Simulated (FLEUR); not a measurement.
# BiSe (Fm-3m) in FLEUR: single point with PBEsol

Aim: the single point of BiSe with PBEsol.

All numbers are computed with FLEUR MaX-R8.1 (later development tree); they aren't measurements. Logs are shortened: lines on timing, memory, paths and dates and some standing lists are left out, and cuts for length are marked.

## (1) Starting point

The structure is cubic, space group Fm-3m (No. 225). The conventional cell has a = 5.990 Å, b = 5.990 Å, c = 5.990 Å, α = 90.00°, β = 90.00°, γ = 90.00°. Bi (site symmetry m-3m) is surrounded by 6 Se at 3.00 Å. Se (site symmetry m-3m) is surrounded by 6 Bi at 3.00 Å.

Measurements of this composition are mostly on another form, of space group No. 164.

## (2) Single point, PBEsol, collinear spin, ferromagnetic start

The input, inp.xml:

```xml
<?xml version="1.0" encoding="UTF-8" standalone="no"?>
<fleurInput fleurInputVersion="0.39">
   <comment>
      BiSe                                                                                                
   </comment>
   <calculationSetup>
      <cutoffs Kmax="3.8" Gmax="11.8" GmaxXC="11.8" numbands="0"/>
      <scfLoop itmax="60" minDistance="0.00001" maxIterBroyd="15" imix="Anderson" alpha="0.05" precondParam="0.0" spinf="2.0" sdNocoIR="T"/>
      <coreElectrons ctail="T" frcor="F" kcrel="0" coretail_lmax="0"/>
      <xcFunctional name="PBEs" relativisticCorrections="F"/>
      <magnetism jspins="2"/>
      <soc l_soc="F" theta="0.0" phi="0.0" spav="F"/>
      <expertModes spex="0" secvar="F"/>
      <geometryOptimization l_f="F" forcealpha="1.0" forcemix="BFGS" epsdisp="0.00001" epsforce="0.00001"/>
      <ldaU l_linMix="F" mixParam="0.05" spinf="1.0"/>
   </calculationSetup>
   <cell>
      <bzIntegration valenceElectrons="37.0" mode="hist" fermiSmearingEnergy="0.00183747">
         <kPointListSelection listName="default-1"/>
         <!-- k-points included here -->
         <xi:include xmlns:xi="http://www.w3.org/2001/XInclude" href="kpts.xml"> </xi:include>
      </bzIntegration>
      <!-- symmetry operations included here -->
      <xi:include xmlns:xi="http://www.w3.org/2001/XInclude" href="sym.xml"> </xi:include>
      <bulkLattice scale="1.0">
         <bravaisMatrix>
            <row-1>    0.0000000000000000     5.6597297431769995     5.6597297431769995</row-1>
            <row-2>    5.6597297431769995     0.0000000000000000     5.6597297431769995</row-2>
            <row-3>    5.6597297431769995     5.6597297431769995     0.0000000000000000</row-3>
         </bravaisMatrix>
      </bulkLattice>
   </cell>
   <atomSpecies>
      <species name="Bismuth (B.500" element="Bi" atomicNumber="83">
         <mtSphere radius="2.66" gridPoints="879" logIncrement="0.015"/>
         <atomicCutoffs lmax="11" lnonsphr="8"/>
         <electronConfig flipSpins="F">
            <coreConfig>(1s1/2) (2s1/2) (2p1/2) (2p3/2) (3s1/2) (3p1/2) (3p3/2) (4s1/2) (3d3/2) (3d5/2) (4p1/2) (4p3/2) (5s1/2) (4d3/2) (4d5/2) (4f5/2) (4f7/2)</coreConfig>
            <valenceConfig>(5p1/2) (5p3/2) (6s1/2) (5d3/2) (5d5/2) (6p1/2) (6p3/2)</valenceConfig>
            <stateOccupation state="(6p1/2)" spinUp="0.5" spinDown="0.5"/>
            <stateOccupation state="(6p3/2)" spinUp="1.25" spinDown="0.75"/>
         </electronConfig>
         <energyParameters s="6" p="6" d="5" f="5"/>
         <lo type="SCLO" l="1" n="5" eDeriv="0"/>
         <lo type="SCLO" l="1" n="5" eDeriv="1"/>
         <lo type="SCLO" l="0" n="6" eDeriv="2"/>
         <lo type="SCLO" l="2" n="5" eDeriv="2"/>
         <lo type="SCLO" l="3" n="5" eDeriv="2"/>
      </species>
      <species name="Selenium (Se)" element="Se" atomicNumber="34">
         <mtSphere radius="2.41" gridPoints="797" logIncrement="0.016"/>
         <atomicCutoffs lmax="10" lnonsphr="8"/>
         <electronConfig flipSpins="F">
            <coreConfig>(1s1/2) (2s1/2) (2p1/2) (2p3/2) (3s1/2) (3p1/2) (3p3/2)</coreConfig>
            <valenceConfig>(3d3/2) (3d5/2) (4s1/2) (4p1/2) (4p3/2)</valenceConfig>
            <stateOccupation state="(4p1/2)" spinUp="0.666667" spinDown="0.666667"/>
            <stateOccupation state="(4p3/2)" spinUp="1.333333" spinDown="1.333333"/>
         </electronConfig>
         <energyParameters s="4" p="4" d="4" f="4"/>
         <lo type="SCLO" l="2" n="3" eDeriv="0"/>
         <lo type="SCLO" l="0" n="4" eDeriv="2"/>
         <lo type="SCLO" l="1" n="4" eDeriv="2"/>
         <lo type="SCLO" l="3" n="4" eDeriv="2"/>
      </species>
   </atomSpecies>
   <atomGroups>
      <atomGroup species="Bismuth (B.500">
         <relPos label="                   1">.0000000000 .0000000000 .0000000000</relPos>
         <force calculate="T" relaxXYZ="TTT"/>
      </atomGroup>
      <atomGroup species="Selenium (Se)">
         <relPos label="                   2">1.000/2.000 1.000/2.000 1.000/2.000</relPos>
         <force calculate="T" relaxXYZ="TTT"/>
      </atomGroup>
   </atomGroups>
   <output dos="F" band="F" slice="F">
      <checks vchk="F" cdinf="F"/>
      <bandDOS minEnergy="-.5*Htr" maxEnergy="0.5*Htr" sigma="0.015" storeEVData="T"/>
      <vacuumDOS vacdos="F" integ="F" star="F" nstars="0" locx1="0.0" locy1="0.0" locx2="0.0" locy2="0.0" nstm="0" tworkf="0.0"/>
      <unfoldingBand unfoldBand="F" supercellX="1" supercellY="1" supercellZ="1"/>
      <plotting iplot="0" polar="F">
         <plot TwoD="T" vec1="  1.0  0.0  0.0" vec2="  0.0  1.0  0.0" vec3="  0.0  0.0  1.0" zero="  0.0  0.0  0.0" file="plot"/>
      </plotting>
      <chargeDensitySlicing numkpt="0" minEigenval="0.0" maxEigenval="0.0" nnne="0" pallst="F"/>
      <specialOutput eonly="F"/>
      <moessbauerParams electricFieldGradient="T" isomerShift="T" coreHyperfine="T" valenceHyperfine="T"/>
      <magneticCircularDichroism mcd="F" energyLo="-10.0" energyUp="0.0"/>
   </output>
  <!-- We include the file relax.xml here to enable relaxations (see documentation) -->
  <xi:include xmlns:xi="http://www.w3.org/2001/XInclude" href="relax.xml"> <xi:fallback/> </xi:include>
</fleurInput>
```

The input, crystal.txt:

```
BiSe
&input cartesian=F /
0.0000000000  2.9950000000  2.9950000000
2.9950000000  0.0000000000  2.9950000000
2.9950000000  2.9950000000  0.0000000000
1.8897261246
1.0 1.0 1.0

2
83 0.0000000000  0.0000000000  0.0000000000 : 0.500
34 0.5000000000  0.5000000000  0.5000000000

&kpt div1=8 div2=8 div3=8 gamma=T /
```

Potentials or basis: all-electron, FLAPW.

The run is started by

```console
> inpgen -f crystal.txt -profile fastHighL
> # inp.xml edited to the form shown
> fleur_MPI
```

Standard output:

```text
Welcome to FLEUR        (www.flapw.de)
      MaX-Release 8.1          (www.max-centre.eu)

 ========== k-point set info ==========
 Selected k-point list: default-1
 k-point list type: mesh
 8 x 8 x 8
 Number of k points: 29

 ------------Calculation Setup---------------------------
 Number of MPI-tasks      :            1
 Number of PE/node        :            1
 Number of OMP-threads    :            1
 Most efficient MPI parallelization for:
           1          29
 Additional eigenvalue parallelization possible
 Number of basis functions:          414
 Approximate size of matrices (H+S) per k-point:         0.003 GB
 --------------------------------------------------------
 Iteration:     1   Distance:       9.38163085 me/bohr^3
 Iteration:     2   Distance:       8.72577880 me/bohr^3
 Iteration:     3   Distance:       4.27304103 me/bohr^3
 Iteration:     4   Distance:       1.47230199 me/bohr^3
 Iteration:     5   Distance:       0.76280444 me/bohr^3
 Iteration:     6   Distance:       0.22131882 me/bohr^3
 Iteration:     7   Distance:       0.21192622 me/bohr^3
 Iteration:     8   Distance:       0.12785161 me/bohr^3
 Iteration:     9   Distance:       0.19393701 me/bohr^3
 Iteration:    10   Distance:       0.11366655 me/bohr^3
 Iteration:    11   Distance:       0.01901530 me/bohr^3
 Iteration:    12   Distance:       0.01706228 me/bohr^3
 Iteration:    13   Distance:       0.00321169 me/bohr^3
 Iteration:    14   Distance:       0.00194501 me/bohr^3
 Iteration:    15   Distance:       0.00088855 me/bohr^3
 Iteration:    16   Distance:       0.00076019 me/bohr^3
 Iteration:    17   Distance:       0.00043247 me/bohr^3
 Iteration:    18   Distance:       0.00033999 me/bohr^3
 Iteration:    19   Distance:       0.00014520 me/bohr^3
 Iteration:    20   Distance:       0.00006811 me/bohr^3
 Iteration:    21   Distance:       0.00005313 me/bohr^3
 Iteration:    22   Distance:       0.00001175 me/bohr^3
 Iteration:    23   Distance:       0.00000256 me/bohr^3

 ********************************************************************
 Run finished successfully
 Stop message:
   all done
 ********************************************************************
```

Run time: 95 s. Hardware: 1 thread of Arm Neoverse V1, shared host; peak memory 0.09 GiB.

Results:

| Item | Value |
| --- | --- |
| Free energy | -653182.1375 eV |
| Band gap on the k mesh | none (metal or under the smearing width) |
| Net moment | 0.00 μB per cell |
| Valence electrons inside the program's atomic spheres | Bi 18.77; Se 14.45 (radii Bi 2.66, Se 2.41 bohr) |

Levels at points of the mesh, in eV from the Fermi level:
Spin up:
```tsv
k point	band 14	band 15	band 16	band 17	band 18	band 19	band 20	band 21	band 22	band 23
(0.00, 0.00, 0.00)	-15.37	-8.71	-3.15	-3.15	-3.15	2.79	2.79	2.79	5.23	5.23
(0.00, 0.00, 0.50)	-13.75	-11.72	-2.61	-2.61	-1.57	-1.39	-0.35	-0.35	7.52	8.94
(0.00, 0.50, 0.50)	-13.56	-10.39	-6.64	-4.73	-4.73	2.27	4.04	4.04	4.90	10.14
```
Spin down:
```csv
k point,band 14,band 15,band 16,band 17,band 18,band 19,band 20,band 21,band 22,band 23
"(0.00, 0.00, 0.00)",-15.37,-8.71,-3.15,-3.15,-3.15,2.79,2.79,2.79,5.23,5.23
"(0.00, 0.00, 0.50)",-13.75,-11.72,-2.61,-2.61,-1.57,-1.39,-0.35,-0.35,7.52,8.94
"(0.00, 0.50, 0.50)",-13.56,-10.39,-6.64,-4.73,-4.73,2.27,4.04,4.04,4.90,10.14
```

Core levels (eV from the Fermi level):
| atom | levels |
| --- | --- |
| 1 Bi | 1s1/2 -90489.9, 2s1/2 -16241.6, 2p1/2 -15603.6, 2p3/2 -13284.6, 3s1/2 -3917.3, 3p1/2 -3629.4, 3p3/2 -3110.2, 4s1/2 -896.2, 3d3/2 -2638.9, 3d5/2 -2528.8, 4p1/2 -771.1, 4p3/2 -643.0, 5s1/2 -153.8, 4d3/2 -439.7, 4d5/2 -415.8, 4f5/2 -151.9, 4f7/2 -146.4 |
| 2 Se | 1s1/2 -12486.4, 2s1/2 -1600.4, 2p1/2 -1435.6, 2p3/2 -1393.9, 3s1/2 -208.2, 3p1/2 -151.9, 3p3/2 -146.0 |

Caveat: spin-orbit coupling is left out, which moves the levels of the heavy elements.
